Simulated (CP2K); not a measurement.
# C (P6_3/mmc) in CP2K: further runs, part 4 of 5

CP2K 2026.2. Earlier steps stand in the parts before.

**5. Band structure, TASK**

The COD entry that gives the cell may itself be a prediction, so a difference from it is no test against experiment.

Input file c_bands.inp:

```
&GLOBAL
  PROJECT c_bands
  RUN_TYPE ENERGY_FORCE
  PRINT_LEVEL LOW
&END GLOBAL
&FORCE_EVAL
  METHOD QS
  STRESS_TENSOR ANALYTICAL
  &DFT
    BASIS_SET_FILE_NAME BASIS_MOLOPT_UZH
    POTENTIAL_FILE_NAME POTENTIAL_UZH
    &MGRID
      CUTOFF 675
      REL_CUTOFF 60
      NGRIDS 4
    &END MGRID
    &QS
      METHOD GPW
      EPS_DEFAULT 1.0E-9
    &END QS
    &KPOINTS
      SCHEME MONKHORST-PACK 12 12 4
      GAMMA_CENTERED T
      SYMMETRY T
      SYMMETRY_BACKEND SPGLIB
    &END KPOINTS
    &SCF
      SCF_GUESS ATOMIC
      EPS_SCF 1.0E-6
      MAX_SCF 100
      ADDED_MOS 22
      CHOLESKY OFF
      EPS_EIGVAL 1.0E-7
      &DIAGONALIZATION ON
        ALGORITHM STANDARD
      &END DIAGONALIZATION
      &MIXING ON
        METHOD BROYDEN_MIXING
        ALPHA 0.4
        BETA 1.5
        NBUFFER 8
      &END MIXING
      &SMEAR ON
        METHOD FERMI_DIRAC
        ELECTRONIC_TEMPERATURE [K] 580.226
      &END SMEAR
    &END SCF
    &XC
      &XC_FUNCTIONAL
        &MGGA_X_TASK
        &END MGGA_X_TASK
        &LDA_C_PW
        &END LDA_C_PW
      &END XC_FUNCTIONAL
    &END XC
    &PRINT
      &KPOINTS ON
      &END KPOINTS
      &MULLIKEN ON
      &END MULLIKEN
      &MO ON
        ENERGIES T
        OCCUPATION_NUMBERS T
        &EACH
          QS_SCF 0
        &END EACH
        ADD_LAST NUMERIC
      &END MO
      &BAND_STRUCTURE
        FILE_NAME bands.bs
        ADDED_MOS 6
        &KPOINT_SET
          UNITS B_VECTOR
          NPOINTS 6
          SPECIAL_POINT GAMMA 0.00000000 0.00000000 0.00000000
          SPECIAL_POINT M 0.50000000 0.00000000 0.00000000
          SPECIAL_POINT K 0.33333333 0.33333333 0.00000000
          SPECIAL_POINT GAMMA 0.00000000 0.00000000 0.00000000
          SPECIAL_POINT A 0.00000000 0.00000000 0.50000000
          SPECIAL_POINT L 0.50000000 0.00000000 0.50000000
          SPECIAL_POINT H 0.33333333 0.33333333 0.50000000
          SPECIAL_POINT A 0.00000000 0.00000000 0.50000000
        &END KPOINT_SET
        &KPOINT_SET
          UNITS B_VECTOR
          NPOINTS 6
          SPECIAL_POINT L 0.50000000 0.00000000 0.50000000
          SPECIAL_POINT M 0.50000000 0.00000000 0.00000000
        &END KPOINT_SET
        &KPOINT_SET
          UNITS B_VECTOR
          NPOINTS 6
          SPECIAL_POINT K 0.33333333 0.33333333 0.00000000
          SPECIAL_POINT H 0.33333333 0.33333333 0.50000000
        &END KPOINT_SET
      &END BAND_STRUCTURE
    &END PRINT
  &END DFT
  &SUBSYS
    &CELL
      A 2.5221000000 0.0000000000 0.0000000000
      B -1.2610500000 2.1842026709 0.0000000000
      C 0.0000000000 0.0000000000 8.2371000000
      PERIODIC XYZ
    &END CELL
    &COORD
      SCALED
      C   0.6666666667 0.3333333333 0.8437500000
      C   0.3333333333 0.6666666667 0.3437500000
      C   0.6666666667 0.3333333333 0.6562500000
      C   0.3333333333 0.6666666667 0.1562500000
      C   0.0000000000 0.0000000000 0.9062500000
      C   0.0000000000 0.0000000000 0.4062500000
      C   0.0000000000 0.0000000000 0.5937500000
      C   0.0000000000 0.0000000000 0.0937500000
    &END COORD
    &KIND C
      BASIS_SET TZVP-MOLOPT-SCAN-GTH-q4
      POTENTIAL GTH-SCAN-q4
    &END KIND
    &PRINT
      &ATOMIC_COORDINATES ON
      &END ATOMIC_COORDINATES
      &CELL ON
      &END CELL
    &END PRINT
  &END SUBSYS
  &PRINT
    &FORCES ON
    &END FORCES
    &STRESS_TENSOR ON
    &END STRESS_TENSOR
  &END PRINT
&END FORCE_EVAL
```

Potentials or basis: POTENTIAL_UZH C GTH-SCAN-q4; TZVP-MOLOPT-SCAN-GTH basis.

Run with:

```sh
$ OMP_NUM_THREADS=1 mpirun -n 3 cp2k.psmp -i c_bands.inp -o c_bands.out
```

c_bands.out:

```text

 CP2K| version string:                                       CP2K version 2026.2
 CP2K| Input file name                                               c_bands.inp

 GLOBAL| Force Environment number                                              1
 GLOBAL| Basis set file name                                    BASIS_MOLOPT_UZH
 GLOBAL| Potential file name                                       POTENTIAL_UZH
 GLOBAL| MM Potential file name                                     MM_POTENTIAL
 GLOBAL| Coordinate file name                                      __STD_INPUT__
 GLOBAL| Method name                                                        CP2K
 GLOBAL| Project name                                                    c_bands
 GLOBAL| Run type                                                   ENERGY_FORCE
 GLOBAL| FFT library                                                       FFTW3
 GLOBAL| Diagonalization library                                       ScaLAPACK
 GLOBAL| Cholesky decomposition library                                ScaLAPACK
 GLOBAL| DGEMM library                                                      BLAS
 GLOBAL| Direct generalized diagonalization requested                          F
 GLOBAL| Matrix multiplication library                                 ScaLAPACK
 GLOBAL| Global print level                                                  LOW
 GLOBAL| Total number of message passing processes                             3
 GLOBAL| Number of threads for this process                                    1
 GLOBAL| CPU model name                                 Intel(R) Xeon(R) 6975P-C

 CELL| Volume [angstrom^3]:                                            45.376352
 CELL| Vector a [angstrom]:       2.522     0.000     0.000   |a| =     2.522100
 CELL| Vector b [angstrom]:      -1.261     2.184     0.000   |b| =     2.522100
 CELL| Vector c [angstrom]:       0.000     0.000     8.237   |c| =     8.237100
 CELL| Angle (b,c), alpha [degree]:                                    90.000000
 CELL| Angle (a,c), beta  [degree]:                                    90.000000
 CELL| Angle (a,b), gamma [degree]:                                   120.000000
 CELL| Numerically orthorhombic:                                              NO
 CELL| Periodicity                                                           XYZ

 CELL_REF| Volume [angstrom^3]:                                        45.376352
 CELL_REF| Vector a [angstrom     2.522     0.000     0.000   |a| =     2.522100
 CELL_REF| Vector b [angstrom    -1.261     2.184     0.000   |b| =     2.522100
 CELL_REF| Vector c [angstrom     0.000     0.000     8.237   |c| =     8.237100
 CELL_REF| Angle (b,c), alpha [degree]:                                90.000000
 CELL_REF| Angle (a,c), beta  [degree]:                                90.000000
 CELL_REF| Angle (a,b), gamma [degree]:                               120.000000
 CELL_REF| Numerically orthorhombic:                                          NO
 CELL_REF| Periodicity                                                       XYZ
[... 9 lines left out ...]
 TOTAL NUMBERS AND MAXIMUM NUMBERS

  Total number of            - Atomic kinds:                                   1
                             - Atoms:                                          8
                             - Shell sets:                                     8
                             - Shells:                                        56
                             - Primitive Cartesian functions:                 40
                             - Cartesian basis functions:                    144
                             - Spherical basis functions:                    136

  Maximum angular momentum of- Orbital basis functions:                        2
                             - Local part of the GTH pseudopotential:          2
                             - Non-local part of the GTH pseudopotential:      0

 MODULE QUICKSTEP: ATOMIC COORDINATES IN ANGSTROM

[... 123 lines left out ...]

  *** SCF run converged in    20 steps ***

  Electronic density on regular grids:        -31.9999999506        0.0000000494
  Core density on regular grids:               31.9999999749       -0.0000000251
  Total charge density on r-space grids:        0.0000000243
  Total charge density g-space grids:           0.0000000243

  Overlap energy of the core charge distribution:               0.00000006380192
  Self energy of the core charge distribution:               -107.77687006539986
  Core Hamiltonian energy:                                     33.52644317068064
  Hartree energy:                                              42.95397401336051
  Exchange-correlation energy:                                -14.18155859374399
  Electronic entropic energy:                                  -0.00004550004341
  Fermi energy:                                                 0.41623864881006

  Total energy:                                               -45.47805691134442
  Total energy (extrapolated to T->0):                        -45.47803416132272

 MO| EIGENVALUES AND OCCUPATION NUMBERS FOR K POINT 1
 MO|
 MO|  Index      Eigenvalue [a.u.]        Eigenvalue [eV]             Occupation
 MO|      1              -0.236882              -6.445900               2.000000
 MO|      2              -0.217847              -5.927927               2.000000
 MO|      3              -0.179924              -4.895974               2.000000
 MO|      4              -0.153705              -4.182514               2.000000
 MO|      5              -0.100953              -2.747063               2.000000
 MO|      6              -0.084920              -2.310792               2.000000
[... 615 lines left out ...]
 MO|     37               1.353409              36.828122               0.000000
 MO|     38               1.367389              37.208550               0.000000
 MO| Sum:                                                              32.000000
 MO| E(Fermi):            0.416239 a.u.         11.326430 eV
 MO| Band gap:            0.332576 a.u.          9.049860 eV

 [... the levels of further k-points ...]

 !-----------------------------------------------------------------------------!
                     Mulliken Population Analysis

 #  Atom  Element  Kind  Atomic population                           Net charge
       1     C        1          4.017435                             -0.017435
       2     C        1          4.017372                             -0.017372
       3     C        1          4.017372                             -0.017372
       4     C        1          4.017435                             -0.017435
       5     C        1          3.982494                              0.017506
       6     C        1          3.982699                              0.017301
       7     C        1          3.982699                              0.017301
       8     C        1          3.982494                              0.017506
 # Total charge                             32.000000                  0.000000

 !-----------------------------------------------------------------------------!

 KPOINTS| Band Structure Calculation
 KPOINTS| Number of k-point sets                                               3
 KPOINTS| Number of added MOs/bands                                            6
 KPOINTS| Number of k-points in set    1                                      43
 KPOINTS| In units of b-vector [2pi/Bohr]
 KPOINTS| Special point     1       GAMMA     0.000000     0.000000     0.000000
 KPOINTS| Special point     2           M     0.500000     0.000000     0.000000
 KPOINTS| Special point     3           K     0.333333     0.333333     0.000000
 KPOINTS| Special point     4       GAMMA     0.000000     0.000000     0.000000
 KPOINTS| Special point     5           A     0.000000     0.000000     0.500000
 KPOINTS| Special point     6           L     0.500000     0.000000     0.500000
 KPOINTS| Special point     7           H     0.333333     0.333333     0.500000
 KPOINTS| Special point     8           A     0.000000     0.000000     0.500000
 KPOINTS| Number of k-points in set    2                                       7
 KPOINTS| In units of b-vector [2pi/Bohr]
 KPOINTS| Special point     1           L     0.500000     0.000000     0.500000
 KPOINTS| Special point     2           M     0.500000     0.000000     0.000000
 KPOINTS| Number of k-points in set    3                                       7
 KPOINTS| In units of b-vector [2pi/Bohr]
 KPOINTS| Special point     1           K     0.333333     0.333333     0.000000
 KPOINTS| Special point     2           H     0.333333     0.333333     0.500000

 ENERGY| Total FORCE_EVAL ( QS ) energy [hartree]            -45.478056915013617

 FORCES| Atomic forces [hartree/bohr]
 FORCES|   Atom     x               y               z               |f|
 FORCES|      1  5.86153758E-04 -1.30578728E-03  1.33684459E-02   1.34448504E-02
 FORCES|      2 -5.86172431E-04  1.30577520E-03  1.33451809E-02   1.34217175E-02
 FORCES|      3  5.86172432E-04 -1.30577520E-03 -1.33451809E-02   1.34217175E-02
 FORCES|      4 -5.86153758E-04  1.30578728E-03 -1.33684459E-02   1.34448504E-02
 FORCES|      5  5.05385900E-04 -1.28037859E-03  2.84245104E-02   2.84578210E-02
 FORCES|      6 -5.05388312E-04  1.28038705E-03  2.84643390E-02   2.84976034E-02
 FORCES|      7  5.05388313E-04 -1.28038705E-03 -2.84643390E-02   2.84976034E-02
 FORCES|      8 -5.05385901E-04  1.28037859E-03 -2.84245104E-02   2.84578210E-02
 FORCES| Sum     1.43799068E-12  1.83703074E-12  1.31019501E-12
 FORCES| Total atomic force                                       2.67565134E-12

 STRESS| Analytical stress tensor [bar]
 STRESS|                        x                   y                   z
 STRESS|      x       -1.31567432812E+06   9.87950474431E+03   1.21899317265E-01
 STRESS|      y        9.87950474431E+03  -1.31314373645E+06   8.99746002949E-02
 STRESS|      z        1.21899317265E-01   8.99746002949E-02  -4.84179474641E+05
 STRESS| 1/3 Trace                                            -1.03766584640E+06
 STRESS| Determinant                                          -8.36454854249E+17

 STRESS| Eigenvectors and eigenvalues of the analytical stress tensor [bar]
 STRESS|                        1                   2                   3
 STRESS| Eigenvalues  -1.32436923246E+06  -1.30444883211E+06  -4.84179474641E+05
 STRESS|      x           0.750678087225      0.660668153736      0.000000147913
 STRESS|      y          -0.660668153736      0.750678087225      0.000000110301
 STRESS|      z          -0.000000038163     -0.000000180522      1.000000000000
```

It took 1.8 min on 3 MPI ranks of Intel Xeon 6975P-C (Granite Rapids), shared host.

What came out:

```yaml
Free_energy: -1237.5209 eV
Pressure: -103.8 GPa
Largest_force: 1.465 eV/Å
Band_gap_along_the_path: none (metal or under the smearing width)
```

Forces in eV/Å, atoms in the order of the input:
```
C    0.030 -0.067  0.687
C   -0.030  0.067  0.686
C    0.030 -0.067 -0.686
C   -0.030  0.067 -0.687
C    0.026 -0.066  1.462
C   -0.026  0.066  1.464
C    0.026 -0.066 -1.464
C   -0.026  0.066 -1.462
```

Levels at the corners of the path, in eV from the Fermi level:
```csv
point,band 14,band 15,band 16,band 17,band 18,band 19
Γ,0.00,0.24,0.24,5.59,5.59,6.18
M,-4.97,-3.96,-3.12,5.03,6.21,6.58
K,-6.14,-6.14,-4.37,7.36,7.37,8.52
Γ,0.00,0.24,0.24,5.59,5.59,6.18
A,-0.55,-0.55,-0.55,6.49,6.49,6.51
L,-5.12,-3.94,-3.94,5.42,5.42,8.07
H,-5.87,-5.54,-5.54,6.06,6.06,10.60
A,-0.55,-0.55,-0.55,6.49,6.49,6.51
L,-5.12,-3.94,-3.94,5.42,5.42,8.07
M,-4.97,-3.96,-3.12,5.03,6.21,6.58
K,-6.14,-6.14,-4.37,7.36,7.37,8.52
H,-5.87,-5.54,-5.54,6.06,6.06,10.60
```

Caveat: the pressure on the cell as given is tens of GPa; the potentials were made for another functional, which shifts forces and pressure; the basis of atomic orbitals isn't converged, which shifts pressures, moduli and gaps.

[end of part 4 of 5]
